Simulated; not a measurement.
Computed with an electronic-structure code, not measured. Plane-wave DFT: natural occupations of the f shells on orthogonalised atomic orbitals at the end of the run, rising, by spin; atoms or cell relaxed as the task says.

```
cell
1.0
     5.0799    0.0000    0.0000
    -2.5399   -4.3993    0.0000
     0.0000    0.0000  -10.2297
Li Sr Ce Al F
2 2 1 1 12
Direct
  0.6667 0.3333 0.7500
  0.3333 0.6667 0.2500
  0.0000 0.0000 0.0302
  0.0000 0.0000 0.4698
  0.3333 0.6667 0.7500
  0.6667 0.3333 0.2500
  0.3581 0.0313 0.8640
  0.9767 0.3772 0.3523
  0.4005 0.0233 0.3523
  0.6228 0.5995 0.3523
  0.3581 0.3268 0.6360
  0.6732 0.6419 0.8640
  0.9687 0.3268 0.8640
  0.6732 0.0313 0.6360
  0.4005 0.3772 0.1477
  0.9687 0.6419 0.6360
  0.6228 0.0233 0.1477
  0.9767 0.5995 0.1477
```

Starting moments (μB): Ce 1; others 0.

cell charge: 1 e
spin: collinear
scf start: searched state
lower state search: off
functional: PBEsol
wave cutoff: 420 eV
k mesh: 3, 3, 2
k shift: 0, 0, 0.5 mesh steps
gaussian smearing: 0.02 eV
task: relax atoms

Results:

| shell atom | shell element | shell spin | shell occupation 1 (e) | shell occupation 2 (e) | shell occupation 3 (e) | shell occupation 4 (e) | shell occupation 5 (e) | shell occupation 6 (e) | shell occupation 7 (e) |
| --- | --- | --- | --- | --- | --- | --- | --- | --- | --- |
| 5 | Ce | up | 0 | 0.04 | 0.04 | 0.04 | 0.11 | 0.11 | 0.12 |
| 5 | Ce | down | 0 | 0.04 | 0.04 | 0.04 | 0.11 | 0.11 | 0.12 |

Caveats: 4f shell without a U, which puts 4f levels too near the Fermi level; a moment set at the start was lost; occupations loosely converged; open f or d shells may hold a state above the lowest; the supercell is small; a known weakness of the program can leave open 4f or 5f shells on a higher state.

Cost: 5 timed runs behind this took 1.3 s to 3.3 min of wall time each (median 17 s), on 8 threads of Arm Neoverse V1. Among them: PBEsol single point (18 atoms), 1.3 s; PBEsol relaxation (18 atoms), 4 s; PBEsol cell relaxation (18 atoms), 23 s; PBEsol phonon run, 3.3 min. Launch command: `dft run input.yaml --threads 8 --pin off --max-ram 14336MiB --backend cpu --events-out ev --progress --plain --runs-dir out`. Each time covers all that its run computed. The hosts were shared, and the program was a development build.
